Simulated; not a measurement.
## ZrAl4C4, one structure, two calculations

Cell: a Materials Project structure (computed, not necessarily an observed phase).

Space group P-3m1 (No. 164); a = 3.3557, c = 22.1081 Å, γ = 120.00°.

| site | Wyckoff | site symmetry | x | y | z |
| --- | --- | --- | --- | --- | --- |
| Zr | 2d | 3m. | 0.3333 | 0.6667 | 0.0614 |
| Al3 | 2d | 3m. | 0.3333 | 0.6667 | 0.5450 |
| Al5 | 2c | 3m. | 0.0000 | 0.0000 | 0.8347 |
| Al7 | 2c | 3m. | 0.0000 | 0.0000 | 0.6485 |
| Al9 | 2d | 3m. | 0.3333 | 0.6667 | 0.7324 |
| C11 | 1b | -3m. | 0.0000 | 0.0000 | 0.5000 |
| C12 | 2c | 3m. | 0.0000 | 0.0000 | 0.7465 |
| C13 | 1a | -3m. | 0.0000 | 0.0000 | 0.0000 |
| C14 | 2d | 3m. | 0.6667 | 0.3333 | 0.3666 |
| C16 | 2d | 3m. | 0.6667 | 0.3333 | 0.1251 |

One atom of each set is listed.

First run. All values are calculated (DFT, PBE, plane waves and PAW, scalar-relativistic, 420 eV cutoff, Γ-centred 10×10×2 k-points, Fermi–Dirac smearing 0.02 eV), not measured.

```csv
site,V_zz (10²¹ V/m²),η
Zr,0.20,0.00
Al3,-3.66,0.00
Al5,-3.05,0.00
Al7,4.46,0.00
Al9,4.94,0.00
C11,-0.75,0.00
C12,1.24,0.00
C13,-0.16,0.00
C14,1.08,0.00
C16,-0.27,0.00
```

Second run. The same atoms and settings, except that the mesh is 11×11×2 and the Fermi–Dirac smearing is 0.05 eV.

**Question.** Given the first result, estimate the second.

**Answer.** 

```tsv
site	V_zz	η	change of V_zz
Zr	0.14	0.00	-0.06
Al3	-3.67	0.00	-0.01
Al5	-3.04	0.00	+0.01
Al7	4.45	0.00	-0.01
Al9	4.94	0.00	0.00
C11	-0.76	0.00	-0.01
C12	1.21	0.00	-0.03
C13	-0.21	0.00	-0.05
C14	1.06	0.00	-0.02
C16	-0.30	0.00	-0.03
```

The largest change of V_zz is on Zr, from 0.20 to 0.14.

The largest force is 0.4 eV/Å, so the atoms aren't at the calculated equilibrium and relaxing them would move these values. Without spin–orbit coupling (the program notes it for Zr) the gradients can shift by some per cent, and by up to a factor of two, as the program warns.

Cost: of two timed runs behind this (inputs of 18 atoms), the shorter took 35 s of wall time and the longer 48 s, on one thread of Arm Neoverse V1. Launch command: `dft run input.yaml --threads 1 --pin off --max-ram 2560MiB --backend cpu --events-out ev --progress --plain --runs-dir out`. The hosts were shared with other jobs. The program was a development build.
